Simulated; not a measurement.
TiAu: moving Au off its site

TiAu, Pm-3m, a = 3.254 Å (as given, not relaxed at this level: -1.6 GPa). The structure is a COD entry; whether it is the stable form wasn't checked. The program: r2SCAN, PAW, 500 eV, Γ-centred 14×14×14 mesh on 2 atoms, Gaussian smearing 0.15 eV; no spin polarisation.

```yaml
crystal:
  lattice:
    - [3.25400, 0.00000, 0.00000]
    - [0.00000, 3.25400, 0.00000]
    - [0.00000, 0.00000, 3.25400]
  atoms:
    - { symbol: Ti, position: [0.50000, 0.50000, 0.50000] }
    - { symbol: Au, position: [0.00000, 0.00000, 0.00000] }
```

Atom 2 (Au) moves by x along the unit vector (0.707, 0.707, 0.000), with its periodic images; all else is held. y is the free energy of the cell over the start, F the force along the path summed over the moved atoms. Symmetry makes y even in x.

| x (Å) | y (meV) | F (eV/Å) |
| --- | --- | --- |
| -0.5000 | ? | ? |
| -0.2500 | 87.7 | 0.74 |
| 0.0000 | 0.0 | 0.00 |
| 0.0625 | 5.2 | -0.17 |
| 0.1250 | 21.0 | -0.34 |
| 0.1875 | 48.2 | -0.53 |
| 0.3125 | 141.3 | -0.98 |
| 0.3750 | 211.6 | -1.28 |
| 0.4375 | 303.5 | -1.68 |

Fit y = c2 x² + c4 x⁴ to the energies of the other rows, give the force constant, and predict energy and force of the missing row.

Least squares on the rows shown. y = 1306.6 x² + 1447.4 x⁴. The force constant is 2 c2 = 2.61 eV/Å² (for all images moving together, not for a lone atom). With two atoms in a cubic cell this is the optical mode at Γ (in a metal it hangs on mesh and smearing): ω = 521.5 √(2 c2/μ) = 136 cm⁻¹ for μ = 38.51 u. The force −dy/dx at the missing row is 2.03 eV/Å (computed 2.22). At x = -0.5000 the fit asked for gives 417.1 meV. The run gave 424.8 meV, so the fit is 7.7 meV too low, 1.8 % of the span of the series, against an rms of 0.4 meV on the fitted rows. The row lies outside the fitted range. With a term in x⁶ added, a fit to the same known rows predicts 422.7 meV, so most of the miss is curvature that the known rows already hold.

Spin polarisation was left out, and a magnetic state may lie lower. Spin–orbit coupling is left out, which can shift energies with elements as heavy as these.

Run times: 9 of the runs behind this (r2SCAN single point; inputs of 2 atoms) took 11 to 71 s of wall time each (median 51 s), on one thread of Arm Neoverse V2. Launch command: `dft run input.yaml --threads 1 --pin off --max-ram 2560MiB --backend cpu --events-out ev --progress --plain --runs-dir out`. The hosts were shared, and the program was a development build.
